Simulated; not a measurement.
A sound run on Mn (Fm-3m), no spin polarisation (DFT, LDA, PAW with the program's default frozen-core files, scalar-relativistic):

```yaml
crystal:
  lattice:
    - [0.0, 1.745, 1.745]
    - [-1.745, 1.745, 0.0]
    - [-1.745, -1.745, 3.49]
  atoms:
    - { symbol: Mn, position: [0.0, 0.0, 0.0] }
    - { symbol: Mn, position: [0.0, 0.5, 0.5] }
kpoints:
  mp_grid: { grid: [15, 15, 15] }
scf:
  occupations: { method: fermi_dirac, width: 0.08 }
  lower_state_search: "off"
hamiltonian:
  xc: lda
  pseudopotentials: { kind: paw }
output:
  forces: true
  stress: true
  eigenvalues: true
  write_density: true
  write_potential: true
  elf: true
  volumetric_format: npy
```

It converged in 6 iterations. The run has no spin polarisation. Pressure -15.45 GPa.

A copy of this input with one fault was run (output keys and an iteration cap apart), and the program printed:

```
Error: inconsistent input (hamiltonian.hubbard.sites[].l, hamiltonian.hubbard.sites[].shell): the file of Mn doesn't list 4f, and it can't be added: PBE doesn't bind the shell 4f of the free atom, whose level lies at +1.09 eV. Type an atom or ion with it (hamiltonian.pseudopotentials.projection_atoms), take another file or name another shell
```

Task: What kind of fault is it?

Result: It is a U on a shell that isn't there:
```diff
+  max_iter: 100
+  hubbard: { sites: [{ species: Mn, l: f, u_eff: 4.0 }] }
```
